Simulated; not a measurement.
NaYbSe2:

```
CELL_PARAMETERS angstrom
2.02840 1.17110 6.92400
-2.02840 1.17110 6.92400
0.00000 -2.34219 6.92400
ATOMIC_POSITIONS crystal
Yb 0.50000 0.50000 0.50000
Se 0.75762 0.75762 0.75762
Se 0.24238 0.24238 0.24238
Na 0.00000 0.00000 0.00000
```

- Program: an electronic-structure code
- Task: relaxation of cell and atoms
- Functional: PBE
- Potentials or basis: built-in PAW
- Cutoff: 420 eV (not typed: the program's choice for these potentials)
- k mesh: 8 × 8 × 8
- Occupations: fermi-dirac, width 0.05 eV
- Spin: collinear spin, ferromagnetic start
- Starting moments: [1.0, 0.0, 0.0, 0.0] μB

At the start: volume 24.67 Å³/atom.

Problem. Where does the relaxation end?

Solution. It ends after 5 steps and the volume is 25.76 Å³/atom (+4.4 %); space group R-3m (No. 166, to 0.05 Å); moment 0.58 μB per cell.

Step by step:
| step | energy change (eV) | largest force (eV/Å) | volume (Å³) |
| --- | --- | --- | --- |
| 1 | 0.0000 | 0.2470 | 98.69 |
| 2 | -0.0073 | 0.3532 | 104.33 |
| 3 | -0.0305 | 0.0086 | 103.52 |
| 4 | -0.0310 | 0.0030 | 103.03 |
| 5 | -0.0312 | 0.0030 | 103.03 |

Final structure:
```cif
data_structure
_symmetry_space_group_name_H-M 'P 1'
_symmetry_Int_Tables_number 1
_cell_length_a 7.3714
_cell_length_b 7.3714
_cell_length_c 7.3714
_cell_angle_alpha 32.536
_cell_angle_beta 32.536
_cell_angle_gamma 32.536
_cell_volume 103.03
loop_
_atom_site_label
_atom_site_type_symbol
_atom_site_fract_x
_atom_site_fract_y
_atom_site_fract_z
_atom_site_occupancy
Yb1 Yb 0.50000 0.50000 0.50000 1
Se1 Se 0.75716 0.75716 0.75716 1
Se2 Se 0.24284 0.24284 0.24284 1
Na1 Na 0.00000 0.00000 0.00000 1
```

Caveat: the plane-wave basis is chosen anew once the cell has moved, so the energies of steps on either side of that aren't comparable; without U or exact exchange the f levels are misplaced, which can close gaps and shift moments and volumes.

Time and hardware: the PBE cell relaxation behind this (4 atoms in its input) took 62 s of wall time on 2 threads of Intel Xeon Platinum 8488C (Sapphire Rapids), with a peak memory of 0.74 GiB. Command: `dft run input.yaml --threads 2 --pin off --max-ram 5632MiB --backend cpu --events-out ev --progress --plain --runs-dir out`. The host was shared, and the program was a development build.
